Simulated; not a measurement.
An elastic constant from a strain scan in CdTe

All numbers below come from DFT PBEsol, scalar-relativistic, plane waves, PAW. The runs took a 420 eV cutoff, a Γ-centred 6×6×4 mesh and Gaussian smearing (0.05 eV). No spin polarisation. Energies are free energies at this smearing, counted from the undisturbed cell; pressure is positive in compression.

The starting cell (relaxed at this level; this wurtzite form isn't the usual structure):

```
CELL_PARAMETERS angstrom
2.29139 -3.96890 0.00000
2.29139 3.96890 0.00000
0.00000 0.00000 7.51642
ATOMIC_POSITIONS crystal
Cd 0.83313 0.16687 0.00028
Cd 0.16687 0.83313 0.50028
Te 0.16638 0.83362 0.87472
Te 0.83362 0.16638 0.37472
```

The cell is strained by ε times the Voigt pattern (1, 1, 0, 0, 0, 0) (xx, yy, zz, yz, xz, xy; engineering shear) with fractional coordinates fixed. The cell holds 4 atoms in V0 = 136.71 Å³. The stress column is τ = (1/V0) dE/dε, got from the stress tensor σ (compression positive) at each point as −det(1 + εP) σ : P(1 + εP)⁻¹, with P the pattern as a tensor.

| ε | ΔE (meV/atom) | τ (GPa) |
| --- | --- | --- |
| -0.0200 | 10.033 | -4.827 |
| -0.0150 | 5.570 | -3.535 |
| -0.0100 | 2.460 | -2.309 |
| -0.0050 | 0.627 | -1.145 |
| 0.0000 | 0.000 | -0.042 |
| 0.0050 | 0.513 | 1.003 |
| 0.0100 | 2.111 | 1.993 |
| 0.0150 | 4.744 | 2.929 |
| 0.0175 | 6.428 | 3.379 |
| 0.0200 | ? | ? |

Task: Which combination of elastic constants does this scan measure, and how large is it?

Result: For small ε, τ = τ0 + Kε with K = pᵀCp, which for this pattern is C11 + C22 + 2 C12 in the Cartesian frame shown. The parabola through τ at ε = -0.0050, 0 and 0.0050 has slope K = 215 GPa at zero. The energies per cell, E = NΔE, of the same two points give K = 2[E(ε₊)/ε₊ − E(ε₋)/ε₋]/[(ε₊ − ε₋)V0] = 214 GPa, in agreement. These are clamped-ion values.

Task: Predict the withheld row at ε = 0.0200 from the harmonic law, and compare.

Result: ΔE = V0(τ0 ε + Kε²/2)/N = 8.986 meV/atom and τ = 4.25 GPa. The calculation gives 8.347 meV/atom and 3.82 GPa: the energy lies 7 % below the harmonic value, as bonds soften when stretched.

Forces appear on the atoms along this scan, and letting them relax would lower the energy and soften the response.

Cost: 10 runs of about 3.1 core-minutes in all, on AMD EPYC 7R13 Processor (Zen 3) (shared hosts).